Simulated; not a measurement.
Level of theory: DFT PBE, scalar-relativistic, plane waves, PAW. Settings: cutoff 420 eV, Γ-centred meshes spaced at most about 0.3 Å⁻¹ (2π included), Gaussian smearing. No spin polarisation.

These are static total energies at zero pressure.

Question: Order these relaxed structures of KMgF3 by energy, lowest first, with the energy over the lowest of them.
1.

Space group R-3c:H (No. 167). a = 6.299 Å, b = 6.299 Å, c = 17.212 Å, α = 90.00°, β = 90.00°, γ = 120.00°
```
atom  site  symmetry       x       y       z
   K    6b       -3. 0.3333  0.6667  0.1667
  Mg    6a        32  0.6667  0.3333  0.0833
   F   18e        .2  0.9588  0.3333  0.0833
```

2.

Space group Cm (No. 8). a = 9.640 Å, b = 3.059 Å, c = 6.710 Å, α = 90.00°, β = 121.19°, γ = 90.00°
```tsv
atom	site	symmetry	x	y	z
K	2a	m	0.7165	0.5000	0.0062
Mg	2a	m	0.1452	0.0000	0.4323
F	2a	m	0.9633	0.0000	0.1251
F	2a	m	0.7564	0.0000	0.3735
F	2a	m	0.1258	0.5000	0.6150
```

Answer: 2 (0 meV/atom), 1 (84 meV/atom). Forms: cell 2 Cm; cell 1 calcite type, R-3c. Counting F atoms around K and Mg (those within 1.25 times the shortest such distance or 1.15 times the sum of covalent radii): cell 2 has K 7, Mg 5; cell 1 has K 6, Mg 3. Both come from invented guesses. The lowest form computed isn't among them: it has the cubic perovskite type, space group Pm-3m (No. 221), 13.3 Å³/atom, is reached from a cell as deposited in COD and lies 196 meV/atom below the best shown.

Cells relaxed within their symmetry can be saddle points. Some structure types and database cells were kept out of the candidates from the start, so a known form may be missing.
